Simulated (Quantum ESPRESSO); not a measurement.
# CoO (I4/mmm) in Quantum ESPRESSO: further runs, part 2 of 2

Quantum ESPRESSO 7.5. Earlier steps stand in the parts before.

### Step 4. Single point, LDA, collinear spin, ferromagnetic start, 9.39 Å³/atom

pw.in

```
&CONTROL
  calculation = 'scf'
  prefix = 'pwscf'
  outdir = './tmp'
  pseudo_dir = './pseudo'
  tprnfor = .true.
  tstress = .true.
  disk_io = 'nowf'
/
&SYSTEM
  ibrav = 0
  nat = 2
  ntyp = 2
  ecutwfc = 56
  ecutrho = 448
  nbnd = 21
  occupations = 'smearing'
  smearing = 'fd'
  degauss = 0.00367493
  nspin = 2
  starting_magnetization(1) = 0.1176
  starting_magnetization(2) = 0
/
&ELECTRONS
  conv_thr = 4d-10
  electron_maxstep = 120
  mixing_beta = 0.3
/
ATOMIC_SPECIES
Co    58.9332 co_lda_v1.2.uspp.F.UPF
O     15.9990 o_lda_v1.2.uspp.F.UPF
CELL_PARAMETERS angstrom
  -1.4978788897    1.4978788897    2.0931045106
   1.4978788897   -1.4978788897    2.0931045106
   1.4978788897    1.4978788897   -2.0931045106
ATOMIC_POSITIONS crystal
Co     0.0000000000    0.0000000000    0.0000000000
O      0.5000000000    0.5000000000    0.0000000000
K_POINTS automatic
12 12 12 0 0 0
```

Command:

```
OMP_NUM_THREADS=1 mpirun -n 2 pw.x -nk 2 -in pw.in > pw.out
```

Run time: 1.8 min. Hardware: 2 MPI ranks of Arm Neoverse V1, shared host; peak memory 0.26 GiB.

Results (log left out):

```
Free energy                                           : -4497.3714 eV
Pressure                                              : -14.0 GPa
Band gap on the k mesh                                : none (metal or under the smearing width)
Net moment                                            : 2.90 μB per cell
Absolute moment                                       : 2.91 μB per cell
Site moments                                          : Co +2.44; O +0.35 μB
Valence electrons inside the program's atomic spheres : Co 14.55; O 5.66
```

Caveat: a cell with one magnetic atom can't hold antiferromagnetic order, which such compounds often take; semilocal functionals often make such compounds metallic where correlation or magnetic order opens a gap, which also shifts bond lengths.

### Step 5. Single point, LDA, collinear spin, ferromagnetic start, 9.58 Å³/atom

pw.in: that of step 4 with these lines changed.

```diff
@@ -32,5 +32,5 @@
 CELL_PARAMETERS angstrom
-  -1.4978788897    1.4978788897    2.0931045106
-   1.4978788897   -1.4978788897    2.0931045106
-   1.4978788897    1.4978788897   -2.0931045106
+  -1.5080000000    1.5080000000    2.1072475377
+   1.5080000000   -1.5080000000    2.1072475377
+   1.5080000000    1.5080000000   -2.1072475377
 ATOMIC_POSITIONS crystal
```

Command:

```
OMP_NUM_THREADS=1 mpirun -n 2 pw.x -nk 2 -in pw.in > pw.out
```

Run time: 2.2 min. Hardware: 2 MPI ranks of Arm Neoverse V1, shared host; peak memory 0.28 GiB.

The run converged. Its results:

```yaml
Free_energy: -4497.3350 eV
Pressure: -17.0 GPa
Band_gap_on_the_k_mesh: none (metal or under the smearing width)
Net_moment: 2.95 μB per cell
Absolute_moment: 2.96 μB per cell
Site_moments: Co +2.48; O +0.36 μB
Valence_electrons_inside_the_program's_atomic_spheres: Co 14.57; O 5.68
```

Caveat: a cell with one magnetic atom can't hold antiferromagnetic order, which such compounds often take; semilocal functionals often make such compounds metallic where correlation or magnetic order opens a gap, which also shifts bond lengths.

### Step 6. Single point, LDA, collinear spin, ferromagnetic start, 9.78 Å³/atom

pw.in: that of step 5 with these lines changed.

```diff
@@ -32,5 +32,5 @@
 CELL_PARAMETERS angstrom
-  -1.5080000000    1.5080000000    2.1072475377
-   1.5080000000   -1.5080000000    2.1072475377
-   1.5080000000    1.5080000000   -2.1072475377
+  -1.5179870460    1.5179870460    2.1212032261
+   1.5179870460   -1.5179870460    2.1212032261
+   1.5179870460    1.5179870460   -2.1212032261
 ATOMIC_POSITIONS crystal
```

Potentials or basis: GBRV 1.5 LDA.

Command:

```
OMP_NUM_THREADS=1 mpirun -n 2 pw.x -nk 2 -in pw.in > pw.out
```

Run time: 1.7 min. Hardware: 2 MPI ranks of Arm Neoverse V1, shared host; peak memory 0.28 GiB.

It converged, with:

| Quantity | Value |
| --- | --- |
| Free energy | -4497.2916 eV |
| Pressure | -19.8 GPa |
| Band gap on the k mesh | none (metal or under the smearing width) |
| Net moment | 2.97 μB per cell |
| Absolute moment | 2.99 μB per cell |
| Site moments | Co +2.50; O +0.36 μB |
| Valence electrons inside the program's atomic spheres | Co 14.59; O 5.69 |

Caveat: a cell with one magnetic atom can't hold antiferromagnetic order, which such compounds often take; semilocal functionals often make such compounds metallic where correlation or magnetic order opens a gap, which also shifts bond lengths.

### Step 7. Single point, LDA, collinear spin, ferromagnetic start, 9.97 Å³/atom

pw.in: that of step 6 with these lines changed.

```diff
@@ -32,5 +32,5 @@
 CELL_PARAMETERS angstrom
-  -1.5179870460    1.5179870460    2.1212032261
-   1.5179870460   -1.5179870460    2.1212032261
-   1.5179870460    1.5179870460   -2.1212032261
+  -1.5278443810    1.5278443810    2.1349776590
+   1.5278443810   -1.5278443810    2.1349776590
+   1.5278443810    1.5278443810   -2.1349776590
 ATOMIC_POSITIONS crystal
```

Command:

```
OMP_NUM_THREADS=1 mpirun -n 2 pw.x -nk 2 -in pw.in > pw.out
```

Run time: 95 s. Hardware: 2 MPI ranks of Arm Neoverse V1, shared host; peak memory 0.28 GiB.

The run converged. Its results:

```
Free energy                                           : -4497.2418 eV
Pressure                                              : -22.3 GPa
Band gap on the k mesh                                : none (metal or under the smearing width)
Net moment                                            : 2.99 μB per cell
Absolute moment                                       : 3.01 μB per cell
Site moments                                          : Co +2.51; O +0.37 μB
Valence electrons inside the program's atomic spheres : Co 14.61; O 5.71
```

Caveat: a cell with one magnetic atom can't hold antiferromagnetic order, which such compounds often take; semilocal functionals often make such compounds metallic where correlation or magnetic order opens a gap, which also shifts bond lengths.

### Step 8. Single point, LDA, collinear spin, ferromagnetic start, 10.16 Å³/atom

pw.in: that of step 7 with these lines changed.

```diff
@@ -32,5 +32,5 @@
 CELL_PARAMETERS angstrom
-  -1.5278443810    1.5278443810    2.1349776590
-   1.5278443810   -1.5278443810    2.1349776590
-   1.5278443810    1.5278443810   -2.1349776590
+  -1.5375761362    1.5375761362    2.1485766095
+   1.5375761362   -1.5375761362    2.1485766095
+   1.5375761362    1.5375761362   -2.1485766095
 ATOMIC_POSITIONS crystal
```

Command:

```
OMP_NUM_THREADS=1 mpirun -n 2 pw.x -nk 2 -in pw.in > pw.out
```

Run time: 94 s. Hardware: 2 MPI ranks of Arm Neoverse V1, shared host; peak memory 0.28 GiB.

The run converged. Its results:

```
Free energy                                           : -4497.1861 eV
Pressure                                              : -24.7 GPa
Band gap on the k mesh                                : none (metal or under the smearing width)
Net moment                                            : 2.99 μB per cell
Absolute moment                                       : 3.01 μB per cell
Site moments                                          : Co +2.52; O +0.37 μB
Valence electrons inside the program's atomic spheres : Co 14.63; O 5.72
```

Caveat: a cell with one magnetic atom can't hold antiferromagnetic order, which such compounds often take; semilocal functionals often make such compounds metallic where correlation or magnetic order opens a gap, which also shifts bond lengths.

### Step 9. Equation of state, LDA, collinear spin, ferromagnetic start

Potentials or basis: GBRV 1.5 LDA.

No new run: the results of the series are fitted here.

Results:

- Equilibrium volume: 8.50 Å³/atom (rough: see the caveat)
- Bulk modulus at fixed shape and positions: 130 GPa (rough)

Energy against volume, from the lowest point:
| volume (Å³/atom) | energy (meV/atom) |
| --- | --- |
| 9.009 | 0.00 |
| 9.201 | 11.43 |
| 9.392 | 26.13 |
| 9.584 | 44.36 |
| 9.776 | 66.04 |
| 9.967 | 90.94 |
| 10.159 | 118.80 |

Caveat: the fit is doubtful: noisy points or a state that changes with volume; the minimum lies near or beyond the end of the volumes run; the cell was scaled at fixed shape and fractional positions, which overstates the stiffness of a crystal with free parameters, most of all of layers and chains.
